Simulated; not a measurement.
## How far is PAW off for ThAs2?

```
Th As
1.0
     4.08600    0.00000    0.00000
     0.00000    4.08600    0.00000
     0.00000    0.00000    8.57500
Th As
2 4
Direct
  0.50000 0.00000 0.28000
  0.00000 0.50000 0.72000
  0.00000 0.00000 0.00000
  0.50000 0.50000 0.00000
  0.50000 0.00000 0.64000
  0.00000 0.50000 0.36000
```

Atom numbers follow the list: Th1, Th2, As3, As4, As5, As6.

Conventional cell: a = 4.086 Å, b = 4.086 Å, c = 8.575 Å, α = 90.00°, β = 90.00°, γ = 90.00°. Around Th (atom 1) lie 9 As at 2.97 to 3.15 Å. As (atom 3) has 4 As at 2.89 Å and 4 Th at 3.15 Å as nearest neighbours. As (atom 5) has 5 Th at 2.97 to 3.09 Å as nearest neighbours.

The cell is COD entry 9008345, as deposited and not checked against the literature; nothing was relaxed.

Spin–orbit coupling is left out, though it moves levels of the heavy atoms by tenths of an eV or more.

Methods: DFT, PBE, PAW with the program's default frozen-core files, scalar-relativistic; DFT, PBE, all-electron PAW with datasets made for the crystal, scalar-relativistic; DFT, PBE, all-electron LAPW, scalar-relativistic.

For PAW: a Γ-centred 8×8×4 k mesh, Fermi–Dirac smearing of 0.08 eV, cutoff 420 eV, no spin polarisation. The crystal-made all-electron datasets (AE datasets) take a cutoff of 300 eV at this cell. LAPW targets a basis error of 0.5 meV/atom. The runs share mesh, smearing and spin set-up. Plane-wave (PAW) pressures include the program's estimate of the Pulay term.

Stress and pressure are positive in compression.

Levels count from the Fermi level.

```tsv
quantity	PAW	AE datasets	LAPW
pressure (GPa)	1.67	1.71	1.71
stress xx (GPa)	2.34	2.38	2.38
stress zz (GPa)	0.32	0.36	0.36
force on Th1, z (eV/Å)	0.047	0.047	0.047
force on As5, z (eV/Å)	-0.138	-0.139	-0.139
highest filled level at Γ (eV)	-0.157	-0.157	-0.157
lowest empty level at Γ (eV)	0.834	0.834	0.834
highest filled level at A (eV)	-0.264	-0.264	-0.264
lowest empty level at A (eV)	2.166	2.171	2.171
highest filled level at M (eV)	-0.248	-0.248	-0.248
lowest empty level at M (eV)	2.022	2.026	2.026
```

PAW's pressure differs from the LAPW value by -0.04 GPa.

Timing: 3 timed runs behind this (inputs of 6 atoms) needed 24 to 55 s of wall time each, on 2 threads (processor not recorded). The program was a development build.
